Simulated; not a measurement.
The system is CdO2.

```
Cd O
1.0
     3.47623    0.00000    0.00000
    -1.73811    3.01050    0.00000
     0.00000    0.00000    4.14808
Cd O
1 2
Direct
  0.00000 0.00000 0.00000
  0.33333 0.66667 0.24422
  0.66667 0.33333 0.75578
```

The cell comes from a database or a generator and needn't be the stable form of this composition.

```yaml
Program: an electronic-structure code
Task: relaxation of cell and atoms
Functional: RPBE
Dispersion: D3(BJ)
Potentials_or_basis: built-in PAW
Cutoff: "420 eV (not typed: the program's choice for these potentials)"
k_mesh: 9 × 9 × 7
Occupations: fermi-dirac, width 0.05 eV
Spin: no spin polarisation
```

At the start: volume 14.47 Å³/atom.

Problem. How do energy, volume and symmetry change on relaxing?

Solution. It ends after 12 steps and the volume is 11.26 Å³/atom (-22.2 %); space group P-3m1 (No. 164, to 0.05 Å).

The path:
```
step  energy change (eV)  largest force (eV/Å)  volume (Å³)
   1              0.0000                0.0234        43.41
   2             -0.2876                0.1759        38.35
   3             -0.4083                0.0659        35.20
   4             -0.4349                0.1170        33.38
   5             -0.4424                0.0606        34.06
   6             -0.4429                0.0284        34.02
   7             -0.4432                0.0002        33.97
   8             -0.4328                0.0003        33.97
   9             -0.4339                0.0010        33.78
  10             -0.4332                0.0010        33.78
  11             -0.4333                0.0001        33.77
  12             -0.4332                0.0001        33.77
```

Final structure:
```
Cd O
1.0
     3.34376    0.00000    0.00000
    -1.67188    2.89578    0.00000
     0.00000    0.00000    3.48775
Cd O
1 2
Direct
  0.00000 0.00000 0.00000
  0.33333 0.66667 0.29462
  0.66667 0.33333 0.70538
```

Caveat: the volume moved by over 15 %; the plane-wave basis is chosen anew once the cell has moved, so the energies of steps on either side of that aren't comparable; the pressure holds a Pulay correction of +0.7 GPa for the finite cutoff; pairwise dispersion overbinds metals, which lowers pressure and volume; the PAW data sets come from PBE, with cores solved anew for the run's functional, which leaves a small shift of forces and pressure.

The RPBE+D3(BJ) cell relaxation behind this (3 atoms in its input) needed 21 s (wall time) on 2 threads of Arm Neoverse V1, with a peak memory of 0.37 GiB. Command: `dft run input.yaml --threads 2 --pin off --max-ram 5632MiB --backend cpu --events-out ev --progress --plain --runs-dir out`. The host was shared, and the program was a development build.
